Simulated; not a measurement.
Molecular dynamics on a 2×2×2 supercell (16 atoms) of CsH (Fm-3m), relaxed with r2SCAN. Forces come from PBE in a plane-wave code: a Langevin thermostat at fixed volume, 1300 K, steps of 1 fs. Computed, non-magnetic; the trajectory is short and the cell small, so nothing here is a converged average.

```yaml
crystal:
  lattice:
    - [0.0, 6.3784023395, 6.3784023395]
    - [6.3784023395, 0.0, 6.3784023395]
    - [6.3784023395, 6.3784023395, 0.0]
  atoms:
    - { symbol: Cs, position: [0.0, 0.0, 0.0] }
    - { symbol: H, position: [0.25, 0.25, 0.25] }
    - { symbol: Cs, position: [0.0, 0.0, 0.5] }
    - { symbol: H, position: [0.25, 0.25, 0.75] }
    - { symbol: Cs, position: [0.0, 0.5, 0.0] }
    - { symbol: H, position: [0.25, 0.75, 0.25] }
    - { symbol: Cs, position: [0.0, 0.5, 0.5] }
    - { symbol: H, position: [0.25, 0.75, 0.75] }
    - { symbol: Cs, position: [0.5, 0.0, 0.0] }
    - { symbol: H, position: [0.75, 0.25, 0.25] }
    - { symbol: Cs, position: [0.5, 0.0, 0.5] }
    - { symbol: H, position: [0.75, 0.25, 0.75] }
    - { symbol: Cs, position: [0.5, 0.5, 0.0] }
    - { symbol: H, position: [0.75, 0.75, 0.25] }
    - { symbol: Cs, position: [0.5, 0.5, 0.5] }
    - { symbol: H, position: [0.75, 0.75, 0.75] }
kpoints:
  mp_grid: { grid: [2, 2, 2] }
hamiltonian:
  xc: pbe
scf:
  occupations: { method: fermi_dirac, width: 0.112 }
md:
  ensemble: nvt_langevin
  temperature: 1300
  timestep: 1.0
  n_steps: 40
  initial_velocities: maxwell_boltzmann
  seed: 7066
```

Command: `dft run input.yaml --threads 4 --pin off --max-ram 3686MiB --backend cpu --events-out ev --progress --plain --runs-dir out`. It took 3.2 min on 4 threads of Arm Neoverse N1, with other jobs on the host, load about 0.9 per core; peak host memory 1.3 GiB.

Q: How do temperature and energy develop?

A: The temperature starts at 1219 K, is lowest at step 11 (632 K, 11 fs) and ends at 925 K. The thermostat hasn't had time to restore it. The atoms start on their lattice sites with kinetic energy alone, so much of it first passes into potential energy. By the last step the atoms have moved 0.29 Å in the root mean square, the drift of the whole cell taken out, 0.56 Å at most.
```tsv
step	t (fs)	T (K)	free energy F from step 0 (meV/atom)	kinetic energy (meV/atom)	largest force (eV/Å)
0	0	1219	0.0	157.5	0.00
1	1	1268	1.0	164.0	0.10
2	2	1257	3.8	162.5	0.21
3	3	1296	8.5	167.5	0.30
4	4	1229	15.0	158.8	0.40
5	5	1158	22.7	149.7	0.48
6	6	1062	31.1	137.3	0.56
7	7	916	39.7	118.3	0.62
8	8	827	48.4	106.9	0.68
9	9	729	56.8	94.3	0.74
10	10	658	64.2	85.0	0.78
11	11	632	70.1	81.7	0.81
12	12	651	74.6	84.2	0.82
13	13	692	77.9	89.5	0.82
14	14	660	80.2	85.3	0.81
15	15	657	81.0	85.0	0.80
16	16	688	80.2	88.9	0.78
17	17	698	77.9	90.2	0.74
18	18	671	74.5	86.7	0.70
19	19	650	70.9	84.1	0.70
20	20	729	67.3	94.2	0.70
21	21	763	64.0	98.7	0.71
22	22	782	61.3	101.0	0.73
23	23	831	59.4	107.5	0.75
24	24	880	58.6	113.8	0.79
25	25	930	58.9	120.2	0.82
26	26	850	60.0	109.8	0.85
27	27	831	62.1	107.4	0.87
28	28	841	64.4	108.7	0.85
29	29	761	66.4	98.4	0.90
30	30	774	68.7	100.1	1.02
31	31	806	70.4	104.2	1.11
32	32	801	70.6	103.6	1.16
33	33	819	70.2	105.8	1.18
34	34	743	69.3	96.0	1.17
35	35	728	67.2	94.0	1.12
36	36	750	63.9	96.9	1.04
37	37	784	59.9	101.3	0.94
38	38	811	55.4	104.8	0.83
39	39	871	51.1	112.6	0.74
40	40	925	47.1	119.6	0.73
```

Positions (Å) and forces (eV/Å) at step 40:
```
Cs   0.059  -0.038   0.150    -0.042   0.114  -0.173
H    2.904   3.203   2.863     0.235  -0.209   0.543
Cs   3.265   3.056   0.090    -0.144   0.309  -0.290
H    6.455   6.492   3.106     0.060  -0.124   0.218
Cs   3.176  -0.011   3.211     0.062  -0.013   0.052
H    6.551   3.257   6.747    -0.334   0.057  -0.268
Cs   6.258   3.187   3.099     0.091  -0.104   0.195
H    9.842   6.148   6.496    -0.236   0.305  -0.169
Cs   0.046   3.211   3.251    -0.177   0.049   0.073
H    3.005   6.709   6.352     0.274  -0.652   0.160
Cs   3.234   6.173   3.287    -0.054   0.171  -0.108
H    6.264   9.462   6.505     0.302   0.012  -0.054
Cs   3.157   3.206   6.483     0.025  -0.148   0.077
H    6.653   6.512   9.726    -0.321  -0.091  -0.127
Cs   6.344   6.386   6.246     0.114  -0.054   0.168
H    9.237   9.102   9.772     0.143   0.379  -0.297
```
